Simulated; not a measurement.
SnO: the gap under strain

SnO, P4/nmm, a = 3.868 Å, c = 5.066 Å. The program: PBE, PAW, 420 eV, Γ-centred 10×10×8 mesh on 4 atoms, Gaussian smearing 0.01 eV; no spin polarisation. Series: biaxial strain in the a-b plane, c and atoms relaxed; x is the strain in per cent. The gap is sought over the whole zone.

| x (%) | gap y (eV) |
| --- | --- |
| -6.0 | ? |
| -4.0 | 0.176 |
| -2.0 | 0.290 |
| 0.0 | 0.494 |
| 2.0 | 0.734 |
| 4.0 | 0.947 |
| 6.0 | 1.133 |

Question: Fit y = E0 + c1 x + c2 x² to the other rows, give the deformation potential for this strain, and predict the missing gap.

Answer: Least squares on the rows shown. y = 0.5102 + 0.09641 x + 0.001768 x². The deformation potential is 100 c1 = 9.64 eV per unit strain. The two rows next to zero alone give 11.11 eV per unit strain, the better figure for small strains. With a term in x³ added, the coefficient of x becomes 0.1118, 16 % more, which shows how far this figure hangs on the form. At x = -6.0 the fit asked for gives -0.005 eV. The run gave 0.254 eV, so the fit is 0.259 eV too low, 27 % of the span of the series, against an rms of 0.024 eV on the fitted rows. The row lies outside the fitted range. With a term in x³ added, a fit to the same known rows predicts 0.176 eV, so most of the miss is curvature that the known rows already hold. The records add, with no proof that it causes the miss: this run shares the points of its band edges only with the rows at -4.0, -2.0 %; in the others an edge lies at another point of the zone, so the fit mostly follows another valley.

Semilocal functionals give gaps under the measured ones; changes of the gap mostly carry over better.

Time and hardware: 14 of the runs behind this (inputs of 4 atoms) needed 6.7 to 68 s of wall time each (median 9.4 s), on one thread of Intel Xeon 6975P-C (Granite Rapids) or Intel Xeon Platinum 8488C (Sapphire Rapids). Of these: PBE single point, 6.8 s; PBE cell relaxation (6 runs), 33 to 68 s each. This isn't a like-for-like benchmark. The hosts were shared with other jobs. The program was a development build.
